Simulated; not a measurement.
CrB2 under strain

Computed with DFT PBEsol, scalar-relativistic, plane waves, PAW. (420 eV cutoff, 24×24×18 k-mesh, Gaussian smearing of 0.10 eV, collinear spin)

The relaxed crystal:

```xyz
3
Lattice="2.9590 0.0000 0.0000 -1.4795 2.5625 0.0000 0.0000 0.0000 2.9159" Properties=species:S:1:pos:R:3 pbc="T T T"
Cr    0.0000    0.0000    0.0000
B     0.0000    1.7084    1.4579
B     1.4795    0.8542    1.4579
```

Deformation: uniaxial strain along c, with the lengths of a and b and the atoms relaxed and the angles held, all within the symmetry that the strain leaves. Energies are extrapolated to zero smearing. Stress is positive in compression, on the Cartesian axes of the cell above.

```csv
strain (%),ΔE (meV/atom),a (Å),b (Å),c (Å),σxx (GPa),σyy (GPa),σzz (GPa),moment (μB/cell)
-3.0,2.8,2.983,2.983,2.828,0.01,0.01,5.73,0.27
-2.0,0.8,2.975,2.975,2.858,0.00,0.00,3.01,0.36
-1.0,0.0,2.967,2.967,2.887,0.01,0.01,1.03,0.46
+0.0,0.0,2.959,2.959,2.916,-0.02,-0.02,0.07,0.56
+1.0,0.2,2.951,2.951,2.945,0.00,0.00,-0.49,0.67
+2.0,0.5,2.944,2.944,2.974,0.00,0.00,-1.84,0.77
+3.0,1.5,2.938,2.938,3.003,0.00,0.00,-4.16,0.85
```

Wall time of the runs with 3 atoms in the input, where recorded: PBEsol single point, 48 s; PBEsol cell relaxation (6 runs), 5.5 to 6.4 min each. They ran on one thread of Arm Neoverse V1. This isn't a like-for-like benchmark. The hosts were shared, so the times are rough. The program was a development build.
